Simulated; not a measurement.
**An elastic constant from a strain scan in AlGaN2**

Method: DFT r2SCAN, scalar-relativistic, plane waves, PAW. Cutoff 500 eV, Γ-centred 12×12×6 k-points, Gaussian smearing of 0.05 eV. No spin polarisation. Energies are free energies at this smearing, counted from the undisturbed cell; pressure is positive in compression.

Zero of the scan (as given, not relaxed at this level; it stands at -0.4 GPa, and it needn't be the usual structure):

```
Al Ga N
1.0
     3.14528    0.00000    0.00000
    -1.57264    2.72389    0.00000
     0.00000    0.00000    5.09689
Al Ga N
1 1 2
Direct
  0.00000 0.00000 0.99926
  0.66667 0.33333 0.49717
  0.66667 0.33333 0.11180
  0.00000 0.00000 0.62816
```

The cell is strained by ε times the Voigt pattern (0, 1, 0, 0, 0, 0) (xx, yy, zz, yz, xz, xy; engineering shear) with fractional coordinates fixed. The cell holds 4 atoms in V0 = 43.67 Å³. The stress column is τ = (1/V0) dE/dε, got from the stress tensor σ (compression positive) at each point as −det(1 + εP) σ : P(1 + εP)⁻¹, with P the pattern as a tensor.

| ε | ΔE (meV/atom) | τ (GPa) |
| --- | --- | --- |
| -0.1000 | 191.531 | -63.905 |
| -0.0750 | 100.502 | -43.536 |
| -0.0500 | 41.428 | -26.306 |
| -0.0250 | 9.350 | -11.774 |
| 0.0000 | 0.000 | 0.440 |
| 0.0250 | 9.720 | 10.663 |
| 0.0500 | 35.359 | 19.176 |
| 0.0750 | 74.217 | 26.220 |
| 0.0875 | 97.864 | 29.257 |
| 0.1000 | ? | ? |

Task: Which combination of elastic constants does this scan measure, and how large is it?

Result: For small ε, τ = τ0 + Kε with K = pᵀCp, which for this pattern is C22 in the Cartesian frame shown. The parabola through τ at ε = -0.0250, 0 and 0.0250 has slope K = 449 GPa at zero. The energies per cell, E = NΔE, of the same two points give K = 2[E(ε₊)/ε₊ − E(ε₋)/ε₋]/[(ε₊ − ε₋)V0] = 448 GPa, in agreement. These are clamped-ion values.

Task: Predict the withheld row at ε = 0.1000 from the harmonic law, and compare.

Result: ΔE = V0(τ0 ε + Kε²/2)/N = 155.877 meV/atom and τ = 45.31 GPa. The calculation gives 123.971 meV/atom and 32.00 GPa: the energy lies 20 % below the harmonic value, as bonds soften when stretched.

Forces appear on the atoms along this scan, and letting them relax would lower the energy and soften the response.

Time and hardware: 10 of the runs behind this (r2SCAN single point; inputs of 4 atoms) took 22 to 97 s of wall time each (median 71 s), on one thread of Arm Neoverse V2 or Intel Xeon at 2.5 GHz (Skylake/Cascade Lake). Launch command: `dft run input.yaml --threads 1 --pin off --max-ram 2560MiB --backend cpu --events-out ev --progress --plain --runs-dir out`. The hosts were shared, and the program was a development build.
